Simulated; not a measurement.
The system is HfC.

```
Hf C
1.0
     3.34287    0.00000    0.00000
    -1.67143    2.89501    0.00000
     0.00000    0.00000    5.20271
Hf C
2 2
Cartesian
  0.0000 1.9300 1.3007
  1.6714 0.9650 3.9020
  0.0000 0.0000 2.6014
  0.0000 0.0000 0.0000
```

The cell comes from a database or a generator and needn't be the stable form of this composition.

Base run:

- Program: an electronic-structure code
- Functional: LDA
- Potentials or basis: all-electron LAPW, scalar-relativistic
- Cutoff: 278 eV (chosen from the basis error)
- Basis error allowed: 0.002 eV/atom
- k mesh: 9 × 9 × 5
- Occupations: fermi-dirac, width 0.05 eV
- Spin: no spin polarisation

Its results: pressure -12.5 GPa.

**Question.** The run is repeated on the same cell with these changes: functional from LDA to r2SCAN. What comes out?

**Answer.** Pressure -2.7 GPa.

Wall time of the runs with 4 atoms in the input: LDA band structure, 19 s; r2SCAN band structure, 22 s. They ran on 2 threads of Arm Neoverse V2. This isn't a like-for-like benchmark. The hosts were shared, so the times are rough. The program was a development build.
